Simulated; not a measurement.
ZnF2 from LDA upwards

Start: a database entry of this compound, its volume slightly rescaled.

```
CELL_PARAMETERS angstrom
4.70007 0.00000 0.00000
0.00000 4.70007 0.00000
0.00000 0.00000 3.13111
ATOMIC_POSITIONS crystal
Zn 0.00000 0.00000 0.00000
Zn 0.50000 0.50000 0.50000
F 0.30350 0.30350 0.00000
F 0.19650 0.80350 0.50000
F 0.69650 0.69650 0.00000
F 0.80350 0.19650 0.50000
```

Atoms and cell were relaxed at zero pressure with plane-wave PAW DFT (one set of PAW datasets, made under PBE, for all functionals; 420 eV, r2SCAN 500 eV; 6×6×8 Γ-centred mesh, fermi-dirac occupations of width 0.020 eV; no spin polarisation, no spin-orbit coupling, no dispersion correction), keeping the symmetry (P4_2/mnm, No. 136).

Question: What cells and energies do LDA, PBEsol, PBE, r2SCAN give?

Answer: The relaxed conventional cells:

| functional | a (Å) | c (Å) | volume (Å³/atom) | formation energy (eV/atom) |
| --- | --- | --- | --- | --- |
| LDA | 4.631 | 3.087 | 11.04 | -2.498 |
| PBEsol | 4.717 | 3.129 | 11.60 | -2.297 |
| PBE | 4.800 | 3.176 | 12.19 | -2.293 |
| r2SCAN | 4.702 | 3.128 | 11.53 | -2.591 |

LDA gives the smallest volume and PBE the largest, 10.5 % more, the usual order, since LDA overbinds and PBE's gradient terms loosen the lattice. PBEsol lies 5.1 % and r2SCAN 4.5 % over LDA. The formation energies span 0.30 eV an atom, lowest under r2SCAN.

Caveats: each relaxation keeps the start's symmetry, so a distorted cell may lie lower; computed cells are at 0 K with fixed nuclei; formation energies are at zero smearing against the elements' usual phases under the same functional, gases as free molecules, uncorrected.

Run times: 5 timed runs behind this (inputs of 6 atoms) took 9.7 to 23 s of wall time each (median 11 s), on 2 threads of Intel Xeon 6975P-C (Granite Rapids). Launch command: `dft run input.yaml --threads 2 --pin off --max-ram 5632MiB --backend cpu --events-out ev --progress --plain --runs-dir out`. The hosts were shared with other jobs. The program was a development build.
